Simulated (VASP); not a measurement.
# DySb (Fm-3m) in VASP: notebook, part 2 of 2

VASP 6.6.1.

## Step 5: Single point, PBE, collinear spin, ferromagnetic start

INCAR reads:

```
SYSTEM = DySb
PREC = Accurate
ENCUT = 450
EDIFF = 1E-6
ISMEAR = 1
SIGMA = 0.15
LREAL = .False.
LASPH = .True.
NELM = 100
ALGO = Normal
ISIF = 2
LWAVE = .False.
LCHARG = .False.
ISPIN = 2
MAGMOM = 5 0
LORBIT = 11
LMAXMIX = 6
GGA = PE
NBANDS = 18
ADDGRID = .False.
```

KPOINTS reads:

```
Automatic mesh
0
Gamma
  18 18 18
  0 0 0
```

POSCAR reads:

```
DySb
1.0
    0.0000000000      3.0765000000      3.0765000000
    3.0765000000      0.0000000000      3.0765000000
    3.0765000000      3.0765000000      0.0000000000
Dy Sb
1 1
Direct
    0.0000000000      0.0000000000      0.0000000000
    0.5000000000      0.5000000000      0.5000000000
```

Potentials or basis: VASP PAW PBE potentials, release 64 (Dy_3, Sb), 4f in core.

On the command line:

```console
> cat potpaw_PBE.64/Dy_3/POTCAR potpaw_PBE.64/Sb/POTCAR > POTCAR
> mpirun -np 1 vasp_std > vasp.out
```

OUTCAR:

```text
SYSTEM = DySb
   PREC = Accurate
   ENCUT = 450
   EDIFF = 1E-6
   ISMEAR = 1
   LREAL = .False.
   LASPH = .True.
   NELM = 100
   ISIF = 2
   ISPIN = 2
   LORBIT = 11
   GGA = PE

 Found    195 irreducible k-points:

 Following reciprocal coordinates:
            Coordinates               Weight
  0.000000  0.000000  0.000000      1.000000
  0.055556  0.000000  0.000000      8.000000
  0.111111  0.000000  0.000000      8.000000
  0.166667  0.000000  0.000000      8.000000
  0.222222  0.000000  0.000000      8.000000
  0.277778  0.000000  0.000000      8.000000
   k-points           NKPTS =    195   k-points in BZ     NKDIM =    195   number of bands    NBANDS=     18
   number of dos      NEDOS =    301   number of ions     NIONS =      2
   total plane-waves  NPLWV =  27000
   dimension x,y,z NGX =    30 NGY =   30 NGZ =   30
   dimension x,y,z NGXF=    60 NGYF=   60 NGZF=   60
   ions per type =               1   1
   NGX,Y,Z   is equivalent  to a cutoff of  11.46, 11.46, 11.46 a.u.
   NGXF,Y,Z  is equivalent  to a cutoff of  22.93, 22.93, 22.93 a.u.
 SYSTEM =  DySb
   PREC   = accura    normal or accurate (medium, high low for compatibility)
   ISTART =      0    job   : 0-new  1-cont  2-samecut
   ICHARG =      2    charge: 1-file 2-atom 10-const
   ISPIN  =      2    spin polarized calculation?
   LNONCOLLINEAR =      F non collinear calculations
   LSORBIT =      F    spin-orbit coupling
   LASPH  =      T    aspherical Exc in radial PAW
   ENCUT  =  450.0 eV  33.07 Ry    5.75 a.u.   7.53  7.53  7.53*2*pi/ulx,y,z
   NELM   =    100;   NELMIN=  2; NELMDL= -5     # of ELM steps
   EDIFF  = 0.1E-05   stopping-criterion for ELM
   LREAL  =      F    real-space projection
   EDIFFG = 0.1E-04   stopping-criterion for IOM
   NSW    =      0    number of steps for IOM
   IBRION =     -1    ionic relax: 0-MD 1-quasi-New 2-CG
   NFREE  =      0    steps in history (QN), initial steepest desc. (CG)
   ISIF   =      2    stress and relaxation
   ISYM   =      2    0-nonsym 1-usesym 2-fastsym
   POTIM  = 0.5000    time-step for ionic-motion
   TEBEG  =    0.0;   TEEND  =   0.0 temperature during run
   PSTRESS=    0.0 pullay stress
   NELECT =      14.0000    total number of electrons
   NUPDOWN=      -1.0000    fix difference up-down
   EMIN   =  10.00;   EMAX   =-10.00  energy-range for DOS
   EFERMI =   0.00;   METHOD = LEGACY
   ISMEAR =     1;   SIGMA  =   0.15  broadening in eV -4-tet -1-fermi 0-gaus
   EFERMI_NEDOS =   21; number of points for ismear=-14 and -15
   IALGO  =     38    algorithm
   IMIX   =      4    mixing-type and parameters
[... 36 lines left out ...]
 fundamental gap:      0.0174410275
 Fermi energy:         5.2197572639

 spin component 1

 k-point     1 :       0.0000    0.0000    0.0000
  band No.  band energies     occupation
      1     -18.2706      1.00000
      2     -18.2706      1.00000
      3     -18.2706      1.00000
      4      -4.8166      1.00000
      5       5.9962     -0.00000
      6       5.9962     -0.00000
[... 103 lines left out ...]
      5       2.4274      1.00000
      6       3.9437      1.00000
[... 10 lines left out ...]
     17      15.0948      0.00000
     18      17.7635      0.00000

 [... further k-points ...]

 spin component 2

 k-point     1 :       0.0000    0.0000    0.0000
  band No.  band energies     occupation
      1     -18.2707      1.00000
      2     -18.2707      1.00000
      3     -18.2707      1.00000
      4      -4.8167      1.00000
      5       5.9961     -0.00000
      6       5.9961     -0.00000
[... 103 lines left out ...]
      5       2.4273      1.00000
      6       3.9436      1.00000
[... 10 lines left out ...]
     17      15.0948      0.00000
     18      17.7634      0.00000

 [... further k-points ...]

------------------------ aborting loop because EDIFF is reached ----------------------------------------

  FORCE on cell =-STRESS in cart. coord.  units (eV):
  Direction    XX          YY          ZZ          XY          YZ          ZX
  --------------------------------------------------------------------------------------
  -------------------------------------------------------------------------------------
  Total        0.4991566      0.4991566      0.4991566     -0.0000000      0.0000000      0.0000000
  in kB       13.7324062     13.7324062     13.7324062     -0.0000000      0.0000000      0.0000000
  external PRESSURE =      13.7324062 kB  Pullay stress =       0.0000000 kB

 VOLUME and BASIS-vectors are now :
 -----------------------------------------------------------------------------
  energy-cutoff  :      450.00
  volume of cell :       58.24
      direct lattice vectors                 reciprocal lattice vectors
     0.000000000  3.076500000  3.076500000    -0.162522347  0.162522347  0.162522347
     3.076500000  0.000000000  3.076500000     0.162522347 -0.162522347  0.162522347
     3.076500000  3.076500000  0.000000000     0.162522347  0.162522347 -0.162522347

 POSITION                                       TOTAL-FORCE (eV/Angst)
 -----------------------------------------------------------------------------------
      0.00000      0.00000      0.00000         0.000000      0.000000      0.000000
      3.07650      3.07650      3.07650         0.000000      0.000000     -0.000000
 -----------------------------------------------------------------------------------
    total drift:                               -0.000000      0.000000      0.000000

  FREE ENERGIE OF THE ION-ELECTRON SYSTEM (eV)
  ---------------------------------------------------
  free  energy   TOTEN  =       -10.9359785491 eV

  energy  without entropy=      -10.9360319222  energy(sigma->0) =      -10.93599634

 total charge

# of ion       s       p       d       tot
------------------------------------------
    1        0.282   6.504   1.126   7.912
    2        1.115   1.455   0.014   2.584
--------------------------------------------------
tot          1.397   7.959   1.141  10.496

 magnetization (x)

# of ion       s       p       d       tot
------------------------------------------
    1       -0.000  -0.000  -0.000  -0.000
    2        0.000   0.000  -0.000   0.000
--------------------------------------------------
tot          0.000  -0.000  -0.000  -0.000
```

OSZICAR:

```text
N       E                     dE             d eps       ncg     rms          rms(c)
DAV:   1     0.465707560837E+02    0.46571E+02   -0.51322E+03 14048   0.569E+02
DAV:   2    -0.591848147030E+01   -0.52489E+02   -0.49122E+02 15924   0.173E+02
DAV:   3    -0.816373422220E+01   -0.22453E+01   -0.22217E+01 18396   0.266E+01
DAV:   4    -0.820468747603E+01   -0.40953E-01   -0.40909E-01 16878   0.414E+00
DAV:   5    -0.820603413395E+01   -0.13467E-02   -0.13466E-02 17368   0.768E-01    0.260E+01
DAV:   6    -0.107248680933E+02   -0.25188E+01   -0.45783E-01 19922   0.430E+00    0.140E+01
DAV:   7    -0.109134406977E+02   -0.18857E+00   -0.33978E-01 15046   0.320E+00    0.822E+00
DAV:   8    -0.109528734842E+02   -0.39433E-01   -0.75324E-02 15320   0.159E+00    0.115E+00
DAV:   9    -0.109397337348E+02    0.13140E-01   -0.19187E-02 15014   0.876E-01    0.296E-01
DAV:  10    -0.109364244241E+02    0.33093E-02   -0.21592E-03 16082   0.306E-01    0.148E-01
DAV:  11    -0.109359709438E+02    0.45348E-03   -0.22907E-04 16542   0.989E-02    0.673E-02
DAV:  12    -0.109359736211E+02   -0.26773E-05   -0.17927E-05 17234   0.275E-02    0.218E-02
DAV:  13    -0.109359786036E+02   -0.49825E-05   -0.78626E-06 15462   0.176E-02    0.818E-03
DAV:  14    -0.109359785491E+02    0.54499E-07   -0.16651E-06 15362   0.816E-03
   1 F= -.10935979E+02 E0= -.10935996E+02  d E =0.533731E-04  mag=     0.0001
```

Wall time 3 min (1 thread of Intel Xeon Platinum 8559C (Emerald Rapids), shared host); peak memory 0.38 GiB.

These settings aren't checked as converged: the numbers below hold their error.

What came out:

* Free energy: -10.9360 eV
* Pressure: 1.4 GPa
* Band gap on the k mesh: none (metal or under the smearing width)
* Net moment: 0.00 μB per cell
* Valence electrons inside the program's atomic spheres: Dy 7.91; Sb 2.58

Caveat: the magnetic or orbital state may not be the lowest; spin-orbit coupling is left out, which moves the levels of the heavy elements; the 4f electrons are frozen in the core as for a trivalent ion, so they carry no moment and show no levels.
